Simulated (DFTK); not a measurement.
Crystal: AlIr.

```
Ir Al
1.0
     2.99455    0.00000    0.00000
     0.00000    2.99455    0.00000
     0.00000    0.00000    2.99455
Ir Al
1 1
Direct
  0.50000 0.50000 0.50000
  0.00000 0.00000 0.00000
```

The cell comes from a database or a generator and needn't be the stable form of this composition.

Base run:

```yaml
Program: DFTK 0.8.2
Functional: PBE
Potentials_or_basis: in-house norm-conserving set (PBE, scalar relativistic)
Cutoff: 925 eV
k_mesh: 9 × 9 × 9
Occupations: fermi-dirac, width 0.05 eV
Spin: no spin polarisation
```

Its results: band gap on the k mesh none (metal or under the smearing width); pressure 5.0 GPa.

Task: The run is repeated on the same cell with these changes: potentials or basis from in-house norm-conserving set (PBE, scalar relativistic) to dojo.nc.sr.pbe.v0_5.standard.upf (PBE). What comes out?

Result: Band gap on the k mesh none (metal or under the smearing width); pressure 4.5 GPa.

Time and hardware: of two timed runs behind this (PBE single point; inputs of 2 atoms), the shorter needed 50 s of wall time and the longer 54 s, on one thread of Intel Xeon 6975P-C (Granite Rapids). Launch command: `julia --threads=1 run.jl`. The hosts were shared with other jobs, which can slow a run.
